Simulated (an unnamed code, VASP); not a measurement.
## Two plane-wave programs on Sr3SnO

Contents of INCAR:

```
SYSTEM = Sr3SnO
PREC = Accurate
ENCUT = 520
EDIFF = 1E-7
ISMEAR = -1
SIGMA = 0.05
LREAL = .False.
LASPH = .True.
NELM = 100
ALGO = Normal
ISIF = 2
LWAVE = .False.
LCHARG = .False.
GGA = PE
NBANDS = 33
```

KPOINTS

```
Automatic mesh
0
Gamma
  5 5 5
  0 0 0
```

Contents of POSCAR:

```
Sr3SnO
1.0
    5.0508023282      0.0000000000      0.0000000000
    0.0000000000      5.0508023282      0.0000000000
    0.0000000000      0.0000000000      5.0508023282
Sn Sr O
1 3 1
Direct
    0.0000000000      0.0000000000      0.0000000000
    0.5000000000      0.5000000000      0.0000000000
    0.5000000000      0.0000000000      0.5000000000
    0.0000000000      0.5000000000      0.5000000000
    0.5000000000      0.5000000000      0.5000000000
```

The input input.yaml:

```yaml
crystal:
  lattice:
    - [5.0508023282, 0.0, 0.0]
    - [0.0, 5.0508023282, 0.0]
    - [0.0, 0.0, 5.0508023282]
  atoms:
    - { symbol: Sn, position: [0.0, 0.0, 0.0] }
    - { symbol: Sr, position: [0.5, 0.5, 0.0] }
    - { symbol: Sr, position: [0.5, 0.0, 0.5] }
    - { symbol: Sr, position: [0.0, 0.5, 0.5] }
    - { symbol: O, position: [0.5, 0.5, 0.5] }
hamiltonian:
  xc: pbe
  pseudopotentials: { kind: paw }
kpoints:
  mp_grid: { grid: [5, 5, 5] }
scf:
  occupations: { method: fermi_dirac, width: 0.05 }
output:
  forces: true
  stress: true
  eigenvalues: true
  write_density: true
  write_potential: true
  elf: true
  volumetric_format: npy
```

Change from the starting cell: volume scaled by 0.96.

Alike in both runs: task single point; functional PBE; k mesh 5 × 5 × 5; occupations fermi-dirac, width 0.05 eV; no spin polarisation.

|  | VASP | unnamed code |
| --- | --- | --- |
| version | VASP 6.6.1 | unnamed code |
| potentials or method | VASP PAW PBE potentials, release 64 (Sn_d, Sr_sv, O) | unnamed-code PAW |
| plane-wave cutoff (eV) | 520 | 420 |
| valence electrons in the cell | 50 | 50 |

|  | VASP | unnamed code | unnamed code less VASP |
| --- | --- | --- | --- |
| gap on the k mesh at the Fermi level (eV) | none | none | - |
| pressure (GPa) | 3.9 | 3.7 | -0.24 |

A gap of «none» marks a metal or a gap that the smearing closes.

Run times:

- unnamed code: 2 s of wall time on 2 threads of an Arm Neoverse V1, started by `dft run input.yaml --threads 2 --pin off --max-ram 5120MiB --backend cpu --events-out ev --progress --plain --runs-dir out`.

Each run was timed once on a shared host, so it is rough. A run may also have computed things that aren't shown. The unnamed code was a development build.
